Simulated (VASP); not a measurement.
# MgZnO2 (R-3m) in VASP: single point with PBE

Aim: the single point of MgZnO2 with PBE.

All numbers are computed with VASP 6.6.1; they aren't measurements. Logs are shortened: lines on timing, memory, paths and dates and some standing lists are left out, and cuts for length are marked.

## Step 1: Starting point

The structure is trigonal, space group R-3m (No. 166). Conventional cell: a = 3.044 Å, b = 3.044 Å, c = 14.839 Å, α = 90.00°, β = 90.00°, γ = 120.00°. Mg (site symmetry -3m) has 6 O at 2.12 Å as nearest neighbours. Zn (site symmetry -3m) is surrounded by 6 O at 2.17 Å. O (site symmetry 3m) is surrounded by 3 Mg at 2.12 Å and 3 Zn at 2.17 Å.

The cell comes from a database or a generator and needn't be the stable form of this composition.

## Step 2: Single point, PBE

File INCAR:

```
SYSTEM = MgZnO2
PREC     = Accurate       ! precision mode
ENCUT    = 520            ! plane-wave cutoff, eV
EDIFF    = 1E-6           ! SCF threshold, eV
ISMEAR   = 0              ! smearing method
SIGMA    = 0.1            ! smearing width, eV
LREAL    = .FALSE.        ! projectors in reciprocal space
LASPH    = .TRUE.         ! aspherical terms in the spheres
NELM     = 100            ! most SCF steps
ALGO     = Normal         ! electronic algorithm
ISIF     = 2              ! what is computed and relaxed
LWAVE    = .FALSE.        ! write WAVECAR
LCHARG   = .FALSE.        ! write CHGCAR
GGA      = PE             ! functional
NBANDS   = 21             ! bands
```

File KPOINTS:

```
regular mesh
0
G
  9 9 9
  0 0 0
```

File POSCAR:

```
MgZnO2
1.0
    1.5218139929      0.8786197184      4.9464700837
   -1.5218139929      0.8786197184      4.9464700837
    0.0000000000     -1.7572394369      4.9464700837
Mg Zn O
1 1 2
Direct
    0.0000000000      0.0000000000      0.0000000000
    0.5000000000      0.5000000000      0.5000000000
    0.2529130000      0.2529130000      0.2529130000
    0.7470870000      0.7470870000      0.7470870000
```

Potentials or basis: VASP PAW PBE potentials, release 64 (Mg, Zn, O).

Command:

```bash
$ cat potpaw_PBE.64/Mg/POTCAR potpaw_PBE.64/Zn/POTCAR potpaw_PBE.64/O/POTCAR > POTCAR
$ mpirun -np 1 vasp_std > vasp.out
```

OUTCAR:

```text
SYSTEM = MgZnO2
   PREC = Accurate
   ENCUT = 520
   EDIFF = 1E-6
   ISMEAR = 0
   LREAL = .FALSE.
   LASPH = .TRUE.
   NELM = 100
   ISIF = 2
   GGA = PE

 ion  position               nearest neighbor table
   1  0.000  0.000  0.000-   4 2.12   3 2.12   4 2.12   4 2.12   3 2.12   3 2.12   2 3.03   2 3.03
                             2 3.03   2 3.03   2 3.03   2 3.03
   2  0.500  0.500  0.500-   3 2.17   4 2.17   3 2.17   3 2.17   4 2.17   4 2.17   1 3.03   1 3.03
                             1 3.03   1 3.03   1 3.03   1 3.03
   3  0.253  0.253  0.253-   1 2.12   1 2.12   1 2.12   2 2.17   2 2.17   2 2.17
   4  0.747  0.747  0.747-   1 2.12   1 2.12   1 2.12   2 2.17   2 2.17   2 2.17

  LATTYP: Found a trigonal (rhomboedric) cell.
 ALAT       =     5.2493291693
 COS(alpha) =     0.8319085870

  Lattice vectors:

 A1 = (   1.5218139929,   0.8786197184,   4.9464700837)
 A2 = (  -1.5218139929,   0.8786197184,   4.9464700837)
 A3 = (   0.0000000000,  -1.7572394369,   4.9464700837)

Analysis of symmetry for initial positions (statically):
=====================================================================
 Subroutine PRICEL returns:
 Original cell was already a primitive cell.

 Routine SETGRP: Setting up the symmetry group for a
 trigonal (rhombohedral) supercell.

 Subroutine GETGRP returns: Found 12 space group operations
 (whereof 12 operations were pure point group operations)
 out of a pool of 12 trial point group operations.

The static configuration has the point symmetry D_3d.

Analysis of symmetry for dynamics (positions and initial velocities):
=====================================================================
 Subroutine PRICEL returns:
 Original cell was already a primitive cell.

 Routine SETGRP: Setting up the symmetry group for a
 trigonal (rhombohedral) supercell.

 Subroutine GETGRP returns: Found 12 space group operations
 (whereof 12 operations were pure point group operations)
 out of a pool of 12 trial point group operations.

The dynamic configuration has the point symmetry D_3d.

 Subroutine INISYM returns: Found 12 space group operations
 (whereof 12 operations are pure point group operations),
 and found     1 'primitive' translations

----------------------------------------------------------------------------------------

                                     Primitive cell

  volume of cell :      39.6834

  direct lattice vectors                    reciprocal lattice vectors
     1.521813993  0.878619718  4.946470084     0.328555265  0.189691471  0.067388123
    -1.521813993  0.878619718  4.946470084    -0.328555265  0.189691471  0.067388123
     0.000000000 -1.757239437  4.946470084     0.000000000 -0.379382942  0.067388123

  length of vectors
     5.249329169  5.249329169  5.249329169     0.385321392  0.385321392  0.385321392

  position of ions in fractional coordinates (direct lattice)
     0.000000000  0.000000000  0.000000000
     0.500000000  0.500000000  0.500000000
     0.252913000  0.252913000  0.252913000
     0.747087000  0.747087000  0.747087000

  ion indices of the primitive-cell ions
   primitive index   ion index
                 1           1
                 2           2
                 3           3
                 4           4

----------------------------------------------------------------------------------------

 KPOINTS: regular mesh

Automatic generation of k-mesh.
 Grid dimensions read from file:
 generate k-points for:    9    9    9

 Generating k-lattice:

  Cartesian coordinates                     Fractional coordinates (reciprocal lattice)
     0.036506141  0.021076830  0.007487569     0.111111111  0.000000000  0.000000000
    -0.036506141  0.021076830  0.007487569     0.000000000  0.111111111  0.000000000
     0.000000000 -0.042153660  0.007487569     0.000000000  0.000000000  0.111111111

  Length of vectors
     0.042813488  0.042813488  0.042813488

  Shift w.r.t. Gamma in fractional coordinates (k-lattice)
     0.000000000  0.000000000  0.000000000

 Subroutine IBZKPT returns following result:
 ===========================================

 Found     85 irreducible k-points:

 Following reciprocal coordinates:
            Coordinates               Weight
  0.000000  0.000000  0.000000      1.000000
  0.111111  0.000000 -0.000000      6.000000
  0.222222  0.000000  0.000000      6.000000
  0.333333  0.000000  0.000000      6.000000
  0.444444  0.000000  0.000000      6.000000
  0.111111  0.111111 -0.000000      6.000000
[... 16 lines left out ...]
 -0.333333  0.333333  0.000000      6.000000
  0.444444  0.444444  0.000000      6.000000
 [... further k-points ...]
   k-points           NKPTS =     85   k-points in BZ     NKDIM =     85   number of bands    NBANDS=     21
   number of dos      NEDOS =    301   number of ions     NIONS =      4
   total plane-waves  NPLWV =  64000
   dimension x,y,z NGX =    40 NGY =   40 NGZ =   40
   dimension x,y,z NGXF=    80 NGYF=   80 NGZF=   80
   ions per type =               1   1   2
   NGX,Y,Z   is equivalent  to a cutoff of  12.67, 12.67, 12.67 a.u.
   NGXF,Y,Z  is equivalent  to a cutoff of  25.34, 25.34, 25.34 a.u.
 SYSTEM =  MgZnO2
   PREC   = accura    normal or accurate (medium, high low for compatibility)
   ISTART =      0    job   : 0-new  1-cont  2-samecut
   ICHARG =      2    charge: 1-file 2-atom 10-const
   ISPIN  =      1    spin polarized calculation?
   LNONCOLLINEAR =      F non collinear calculations
   LSORBIT =      F    spin-orbit coupling
   LASPH  =      T    aspherical Exc in radial PAW
   ENCUT  =  520.0 eV  38.22 Ry    6.18 a.u.   9.76  9.76  9.76*2*pi/ulx,y,z
   NELM   =    100;   NELMIN=  2; NELMDL= -5     # of ELM steps
   EDIFF  = 0.1E-05   stopping-criterion for ELM
[... 8 lines left out ...]
   TEBEG  =    0.0;   TEEND  =   0.0 temperature during run
   PSTRESS=    0.0 pullay stress
   NELECT =      26.0000    total number of electrons
   NUPDOWN=      -1.0000    fix difference up-down
   EMIN   =  10.00;   EMAX   =-10.00  energy-range for DOS
   EFERMI =   0.00;   METHOD = LEGACY
   ISMEAR =     0;   SIGMA  =   0.10  broadening in eV -4-tet -1-fermi 0-gaus
   EFERMI_NEDOS =   21; number of points for ismear=-14 and -15
   IALGO  =     38    algorithm
   IMIX   =      4    mixing-type and parameters
     AMIX     =   0.40;   BMIX     =  1.00
     AMIX_MAG =   1.60;   BMIX_MAG =  1.00
  volume/ion in A,a.u.               =       9.92        66.95
  Fermi-wavevector in a.u.,A,eV,Ry     =   1.421880  2.686963 27.507473  2.021742
  Thomas-Fermi vector in A             =   2.542643
   LORBIT       =      0    0 simple, 1 ext, 2 COOP (PROOUT), +10 PAW based schemes
   GGA     = PE    functional components
   LHFCALC =     F    Hartree Fock is set to
   AEXX    =    0.0000 exact exchange contribution
   IVDW    =     0    specifies the selected vdW correction
   LEPSILON=     F    determine dielectric tensor
   LRPA    =     F    only Hartree local field effects (RPA)
 non-spin polarized calculation
 Gauss-broadening in eV      SIGMA  =   0.10
  energy-cutoff  :      520.00
  volume of cell :       39.68
 maximum number of plane-waves:      1083
   NGX = 19   NGY = 19   NGZ = 19

 number of electron      26.0000006 magnetization

 Free energy of the ion-electron system (eV)
  ---------------------------------------------------
  ext. energy  EPLUGINS =         0.00000000
  ---------------------------------------------------
  free energy    TOTEN  =       -20.55758109 eV

  energy without entropy =      -20.55758109  energy(sigma->0) =      -20.55758109

 E-fermi :   3.1444     XC(G=0): -11.5124

 val. band max:        2.6241264571   @ k =   0.4444   0.4444   0.4444
 cond. band min:       5.0032134979   @ k =   0.0000   0.0000   0.0000
 fundamental gap:      2.3790870408
 Fermi energy:         3.1444051435

 k-point     1 :       0.0000    0.0000    0.0000
  band No.  band energies     occupation
      1     -15.0422      2.00000
      2     -13.7949      2.00000
      3      -3.3955      2.00000
      4      -2.1410      2.00000
      5      -2.1410      2.00000
      6      -1.5557      2.00000
[... 13 lines left out ...]
     20      18.9694      0.00000
     21      18.9694      0.00000

 k-point     2 :       0.1111    0.0000   -0.0000
  band No.  band energies     occupation
      1     -14.9285      2.00000
      2     -13.7644      2.00000
      3      -3.2187      2.00000
      4      -2.1693      2.00000
      5      -2.1019      2.00000
      6      -1.6059      2.00000
[... 13 lines left out ...]
     20      19.0353      0.00000
     21      19.0457      0.00000

 k-point     3 :       0.2222    0.0000    0.0000
  band No.  band energies     occupation
      1     -14.6205      2.00000
      2     -13.6893      2.00000
      3      -2.8021      2.00000
      4      -2.1722      2.00000
      5      -2.0378      2.00000
      6      -1.8455      2.00000
[... 13 lines left out ...]
     20      18.0921      0.00000
     21      19.2050      0.00000
[... 457 lines left out ...]
 k-point    23 :      -0.3333    0.3333    0.0000
  band No.  band energies     occupation
      1     -13.6306      2.00000
      2     -13.6306      2.00000
      3      -2.5204      2.00000
      4      -2.3291      2.00000
      5      -2.2911      2.00000
      6      -1.9239      2.00000
[... 13 lines left out ...]
     20      17.0873      0.00000
     21      18.4240      0.00000

 k-point    24 :       0.4444    0.4444    0.0000
  band No.  band energies     occupation
      1     -13.8584      2.00000
      2     -13.6360      2.00000
      3      -3.2973      2.00000
      4      -2.1124      2.00000
      5      -2.0568      2.00000
      6      -1.9566      2.00000
[... 13 lines left out ...]
     20      17.2338      0.00000
     21      19.4156      0.00000

 [... further k-points ...]

------------------------ aborting loop because EDIFF is reached ----------------------------------------

  FORCE on cell =-STRESS in cart. coord.  units (eV):
  Direction    XX          YY          ZZ          XY          YZ          ZX
  --------------------------------------------------------------------------------------
  -------------------------------------------------------------------------------------
  Total       -0.1045155     -0.1045155     -0.1668239      0.0000000      0.0000000      0.0000000
  in kB       -4.2197036     -4.2197036     -6.7353442      0.0000000      0.0000000      0.0000000
  external PRESSURE =      -5.0582505 kB  Pullay stress =       0.0000000 kB

 VOLUME and BASIS-vectors are now :
 -----------------------------------------------------------------------------
  energy-cutoff  :      520.00
  volume of cell :       39.68
      direct lattice vectors                 reciprocal lattice vectors
     1.521813993  0.878619718  4.946470084     0.328555265  0.189691471  0.067388123
    -1.521813993  0.878619718  4.946470084    -0.328555265  0.189691471  0.067388123
     0.000000000 -1.757239437  4.946470084     0.000000000 -0.379382942  0.067388123

 POSITION                                       TOTAL-FORCE (eV/Angst)
 -----------------------------------------------------------------------------------
      0.00000      0.00000      0.00000        -0.000000     -0.000000      0.000000
      0.00000     -0.00000      7.41971         0.000000     -0.000000      0.000000
      0.00000     -0.00000      3.75308        -0.000000      0.000000     -0.012900
      0.00000     -0.00000     11.08633        -0.000000     -0.000000      0.012900
 -----------------------------------------------------------------------------------
    total drift:                               -0.000000      0.000000     -0.000000

  FREE ENERGIE OF THE ION-ELECTRON SYSTEM (eV)
  ---------------------------------------------------
  free  energy   TOTEN  =       -20.5575810941 eV

  energy  without entropy=      -20.5575810941  energy(sigma->0) =      -20.55758109
```

Run time: 1.9 min. Hardware: 1 thread of Intel Xeon Platinum 8259CL at 2.50GHz (Skylake/Cascade Lake), shared host; peak memory 0.28 GiB.

What came out:

```yaml
Free_energy: -20.5576 eV
Pressure: -0.5 GPa
Largest_force: 0.013 eV/Å
Band_gap_on_the_k_mesh: 2.38 eV, indirect (least direct gap 2.69 eV)
```

Forces on the atoms (eV/Å):
```
Mg   0.000  0.000  0.000
Zn   0.000  0.000  0.000
O    0.000  0.000 -0.013
O    0.000  0.000  0.013
```

Caveat: an odd mesh through Γ misses points on the zone boundary, where band edges often lie.
